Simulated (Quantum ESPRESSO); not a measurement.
# K (P-1) in Quantum ESPRESSO: reference runs

Aim: a first look at K with PBE, on the cell as given.

Everything below comes from runs of Quantum ESPRESSO 7.5. Logs are shortened: lines on timing, memory, paths and dates and some standing lists are left out, and cuts for length are marked.

### Step 1. The structure

The typed cell holds 2 atoms: a = 4.797 Å, b = 4.797 Å, c = 8.308 Å, α = 73.22°, β = 73.22°, γ = 60.00°.

This isn't the form of K at room conditions, which is bcc.

### Step 2. Single point, PBE

Input file pw.in:

```
&CONTROL
  calculation = 'scf'
  prefix = 'pwscf'
  outdir = './tmp'
  pseudo_dir = './pseudo'
  tprnfor = .true.
  tstress = .true.
  disk_io = 'nowf'
/
&SYSTEM
  ibrav = 0
  nat = 2
  ntyp = 1
  ecutwfc = 60
  ecutrho = 480
  nbnd = 15
  occupations = 'smearing'
  smearing = 'fd'
  degauss = 0.00367493
/
&ELECTRONS
  conv_thr = 4d-10
  electron_maxstep = 120
  mixing_beta = 0.5
/
ATOMIC_SPECIES
K     39.0983 K.pbe-spn-kjpaw_psl.1.0.0.UPF
CELL_PARAMETERS angstrom
   0.0000000000   -3.3918728200   -3.3918728200
  -3.3918728200    0.0000000000   -3.3918728200
   3.3918728200    3.3918728200   -6.7837456400
ATOMIC_POSITIONS crystal
K      0.4985830000    0.5790054400    0.4993359400
K      0.0014170000    0.9209945600    0.0006640600
K_POINTS automatic
7 7 4 0 0 0
```

Potentials or basis: SSSP 1.3 efficiency PBE.

The run is started by

```console
OMP_NUM_THREADS=1 pw.x -in pw.in > pw.out
```

pw.out:

```text
This program is part of the open-source Quantum ESPRESSO suite
     for quantum simulation of materials; please cite
         "P. Giannozzi et al., J. Phys.:Condens. Matter 21 395502 (2009);
         "P. Giannozzi et al., J. Phys.:Condens. Matter 29 465901 (2017);
         "P. Giannozzi et al., J. Chem. Phys. 152 154105 (2020);
     in publications or presentations arising from this work. More details at

     file K.pbe-spn-kjpaw_psl.1.0.0.UPF: wavefunction(s)  3S renormalized
     Message from routine setup:
     using ibrav=0 with symmetry is DISCOURAGED, use correct ibrav instead

     G-vector sticks info
     --------------------
     sticks:   dense  smooth     PW     G-vecs:    dense   smooth      PW
     Sum        2713    1369    397               187123    66217   10419

     Using Slab Decomposition

     bravais-lattice index     =            0
     lattice parameter (alat)  =       9.0647  a.u.
     unit-cell volume          =    1053.3562 (a.u.)^3
     number of atoms/cell      =            2
     number of atomic types    =            1
     number of electrons       =        18.00
     number of Kohn-Sham states=           15
     kinetic-energy cutoff     =      60.0000  Ry
     charge density cutoff     =     480.0000  Ry
     scf convergence threshold =      4.0E-10
     mixing beta               =       0.5000
     number of iterations used =            8  plain     mixing
     Exchange-correlation= SLA  PW   PBX  PBC
                           (   1   4   3   4   0   0   0)

     celldm(1)=   9.064700  celldm(2)=   0.000000  celldm(3)=   0.000000
     celldm(4)=   0.000000  celldm(5)=   0.000000  celldm(6)=   0.000000

     crystal axes: (cart. coord. in units of alat)
               a(1) = (   0.000000  -0.707107  -0.707107 )
               a(2) = (  -0.707107   0.000000  -0.707107 )
               a(3) = (   0.707107   0.707107  -1.414214 )

     reciprocal axes: (cart. coord. in units 2 pi/alat)
               b(1) = (  0.353553 -1.060660 -0.353553 )
               b(2) = ( -1.060660  0.353553 -0.353553 )
               b(3) = (  0.353553  0.353553 -0.353553 )

     PseudoPot. # 1 for K  read from file:
     K.pbe-spn-kjpaw_psl.1.0.0.UPF
     Pseudo is Projector augmented-wave + core cor, Zval =  9.0
     Generated using "atomic" code by A. Dal Corso  v.5.1
     Shape of augmentation charge: PSQ
     Using radial grid of 1165 points,  6 beta functions with:
                l(1) =   0
                l(2) =   0
                l(3) =   1
                l(4) =   1
                l(5) =   2
                l(6) =   2
     Q(r) pseudized with 0 coefficients

     atomic species   valence    mass     pseudopotential
     K                 9.00    39.09830     K ( 1.00)

      2 Sym. Ops., with inversion, found ( 1 have fractional translation)

   Cartesian axes

     site n.     atom                  positions (alat units)
         1        K      tau(   1) = (  -0.0563348   0.0005324  -1.4681378  )
         2        K      tau(   2) = (  -0.6507719  -0.0005324  -0.6531826  )

     number of k points=   255  Fermi-Dirac smearing, width (Ry)=  0.0037

     Number of k-points >= 100: set verbosity='high' to print them.

     Dense  grid:   187123 G-vectors     FFT dimensions: (  64,  64, 120)

     Smooth grid:    66217 G-vectors     FFT dimensions: (  48,  48,  80)

     Initial potential from superposition of free atoms

     starting charge      17.9623, renormalised to      18.0000
     Starting wfcs are   16 randomized atomic wfcs

     Self-consistent Calculation

     iteration #  1     ecut=    60.00 Ry     beta= 0.50
     Davidson diagonalization with overlap
     ethr =  1.00E-02,  avg # of iterations =  7.0

     Threshold (ethr) on eigenvalues was too large:
     Diagonalizing with lowered threshold

     Davidson diagonalization with overlap
     c_bands:  1 eigenvalues not converged
     c_bands:  1 eigenvalues not converged
     c_bands:  1 eigenvalues not converged
     c_bands:  1 eigenvalues not converged
     c_bands:  1 eigenvalues not converged
     c_bands:  1 eigenvalues not converged
[... 9 lines left out ...]
     c_bands:  1 eigenvalues not converged
     c_bands:  1 eigenvalues not converged
     ethr =  1.46E-05,  avg # of iterations = 10.7

     total energy              =    -226.02125784 Ry
     estimated scf accuracy    <       0.00253622 Ry

     iteration #  2     ecut=    60.00 Ry     beta= 0.50
     Davidson diagonalization with overlap
     ethr =  1.41E-05,  avg # of iterations =  2.1

     total energy              =    -226.02151301 Ry
     estimated scf accuracy    <       0.00036698 Ry

     iteration #  3     ecut=    60.00 Ry     beta= 0.50
     Davidson diagonalization with overlap
     c_bands:  1 eigenvalues not converged
     c_bands:  1 eigenvalues not converged
     c_bands:  1 eigenvalues not converged
     c_bands:  1 eigenvalues not converged
     c_bands:  1 eigenvalues not converged
     c_bands:  1 eigenvalues not converged
     ethr =  2.04E-06,  avg # of iterations =  6.4

     total energy              =    -226.02154014 Ry
     estimated scf accuracy    <       0.00004073 Ry

     iteration #  4     ecut=    60.00 Ry     beta= 0.50
     Davidson diagonalization with overlap
     ethr =  2.26E-07,  avg # of iterations =  2.0

     total energy              =    -226.02154245 Ry
     estimated scf accuracy    <       0.00000149 Ry

     iteration #  5     ecut=    60.00 Ry     beta= 0.50
     Davidson diagonalization with overlap
     ethr =  8.28E-09,  avg # of iterations =  3.1

     total energy              =    -226.02154290 Ry
     estimated scf accuracy    <       0.00000006 Ry

     iteration #  6     ecut=    60.00 Ry     beta= 0.50
     Davidson diagonalization with overlap
     ethr =  3.12E-10,  avg # of iterations =  2.4

     total energy              =    -226.02154292 Ry
     estimated scf accuracy    <          5.0E-09 Ry

     iteration #  7     ecut=    60.00 Ry     beta= 0.50
     Davidson diagonalization with overlap
     ethr =  2.76E-11,  avg # of iterations =  2.1

     total energy              =    -226.02154292 Ry
     estimated scf accuracy    <          6.0E-10 Ry

     iteration #  8     ecut=    60.00 Ry     beta= 0.50
     Davidson diagonalization with overlap
     ethr =  3.36E-12,  avg # of iterations =  2.1

     End of self-consistent calculation

     Number of k-points >= 100: set verbosity='high' to print the bands.

     the Fermi energy is     1.5630 ev

!    total energy              =    -226.02154292 Ry
     total all-electron energy =     -2408.498967 Ry
     estimated scf accuracy    <          4.3E-11 Ry
     smearing contrib. (-TS)   =      -0.00076459 Ry
     internal energy E=F+TS    =    -226.02077833 Ry

     The total energy is F=E-TS. E is the sum of the following terms:
     one-electron contribution =     -74.11921157 Ry
     hartree contribution      =      39.11253832 Ry
     xc contribution           =     -22.31804704 Ry
     ewald contribution        =     -57.85714047 Ry
     one-center paw contrib.   =    -110.83891756 Ry

     convergence has been achieved in   8 iterations

     Forces acting on atoms (cartesian axes, Ry/au):

     atom    1 type  1   force =     0.00122826    0.00006863    0.00105399
     atom    2 type  1   force =    -0.00122826   -0.00006863   -0.00105399

     Total force =     0.002291     Total SCF correction =     0.000031

     Computing stress (Cartesian axis) and pressure

          total   stress  (Ry/bohr**3)                   (kbar)     P=       -1.76
  -0.00001565   0.00000631  -0.00000360           -2.30        0.93       -0.53
   0.00000631  -0.00000496  -0.00000610            0.93       -0.73       -0.90
  -0.00000360  -0.00000610  -0.00001532           -0.53       -0.90       -2.25

=------------------------------------------------------------------------------=
   JOB DONE.
=------------------------------------------------------------------------------=
```

Wall time 6.5 min (1 thread of Intel Xeon Platinum 8488C (Sapphire Rapids), shared host); peak memory 1.1 GiB.

What came out:

```yaml
Free_energy: -3075.1798 eV
Pressure: -0.2 GPa
Largest_force: 0.042 eV/Å
Band_gap_on_the_k_mesh: none (metal or under the smearing width)
```

Forces on the atoms (eV/Å):
```
K    0.032  0.002  0.027
K   -0.032 -0.002 -0.027
```

Levels at points of the mesh, in eV from the Fermi level:
```csv
k point,band 6,band 7,band 8,band 9,band 10,band 11,band 12,band 13
"(0.00, 0.00, 0.00)",-15.63,-15.63,-15.63,-2.07,0.33,0.53,3.97,4.01
"(0.00, 0.00, -0.50)",-15.64,-15.63,-15.63,-1.39,-1.39,2.67,2.68,4.04
```
